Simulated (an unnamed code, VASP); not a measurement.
This is a calculation of MgSi for VASP 6.6.1.

POSCAR

```
MgSi
1.0
    2.9083940000      0.0000000000      0.0000000000
    0.0000000000      2.9083940000      0.0000000000
    0.0000000000      0.0000000000      4.1034270000
Si Mg
1 1
Direct
    0.5000000000      0.5000000000      0.5000000000
    0.0000000000      0.0000000000      0.0000000000
```

File INCAR.step1:

```
PREC = Accurate
ENCUT = 520
EDIFF = 1E-5
ISMEAR = -1
SIGMA = 0.05
LREAL = False
LASPH = True
NELM = 60
ALGO = Normal
ISIF = 2
LWAVE = True
LCHARG = False
NBANDS = 10
GGA = PE
```

File INCAR.step2:

```
PREC = Accurate
ENCUT = 520
EDIFF = 1E-7
ISMEAR = -1
SIGMA = 0.05
LREAL = False
LASPH = True
NELM = 60
ALGO = Normal
ISIF = 2
LWAVE = False
LCHARG = False
GGA = PE
LHFCALC = True
HFSCREEN = 0.2
AEXX = 0.25
PRECFOCK = Fast
NBANDS = 10
ISTART = 1
```

File KPOINTS:

```
regular mesh
0
Gamma
  5 5 4
```

Potentials or basis: VASP PAW PBE potentials, release 64 (Si, Mg).

The run is started by

```sh
$ cat potpaw_PBE.64/Si/POTCAR potpaw_PBE.64/Mg/POTCAR > POTCAR
$ cp INCAR.step1 INCAR
$ mpirun -np 1 vasp_std > vasp.out
$ cp INCAR.step2 INCAR
$ mpirun -np 1 vasp_std > vasp.out
```

Task: Translate it to the unnamed code. Potentials there: unnamed-code PAW.

Result: As run (the cutoff follows the program's own potentials):

Contents of input.yaml:

```yaml
crystal:
  lattice:
    - [2.908394, 0.0, 0.0]
    - [0.0, 2.908394, 0.0]
    - [0.0, 0.0, 4.103427]
  atoms:
    - { symbol: Si, position: [0.5, 0.5, 0.5] }
    - { symbol: Mg, position: [0.0, 0.0, 0.0] }
hamiltonian:
  xc: { exchange: pbe, correlation: pbe, exx: { coeff: 0.25, omega: 0.2 } }
  pseudopotentials: { kind: paw }
kpoints:
  mp_grid: { grid: [5, 5, 4] }
scf:
  occupations: { method: fermi_dirac, width: 0.05 }
output:
  forces: true
  stress: true
  eigenvalues: true
```

Potentials or basis: unnamed-code PAW.

The run is started by

```sh
$ dft run input.yaml --threads 2 --pin off --max-ram 5632MiB --backend cpu --events-out ev --progress --plain --runs-dir out
```

Both were run:

|  | VASP | unnamed code | unnamed code less VASP |
| --- | --- | --- | --- |
| gap on the k mesh at the Fermi level (eV) | none | none | - |
| pressure (GPa) | -0.8 | -0.5 | +0.24 |
| largest component of the traceless stress (GPa) | 3.46 | 3.43 | -0.034 |

A gap of «none» marks a metal or a gap that the smearing closes. The two sets of potentials don't hold the same shells in valence.

Caveats: the k mesh is coarse (spacing up to 0.43 Å⁻¹), so the values aren't converged, least of all with exact exchange; the PAW data sets were made with another functional, which shifts forces and pressure a little (VASP); the PAW data sets come from PBE, with cores solved anew for the run's functional, which leaves a small shift of forces and pressure (unnamed code); the thresholds are loose for stress (unnamed code).

How long it took:

|  | VASP | unnamed code |
| --- | --- | --- |
| wall time | not given | 7.8 s |
| run on | 1 core | 2 threads |
| processor | AMD EPYC 7R43 (Zen 3) | AMD EPYC 7R13 (Zen 3) |
| GPUs | none | 1 NVIDIA H100 GPU |
| launch command | `mpirun -np 1 vasp_std > vasp.out` | not recorded |

Each run was timed once on a shared host, so it is rough. A time includes anything else that the run computed. The unnamed code was a development build.
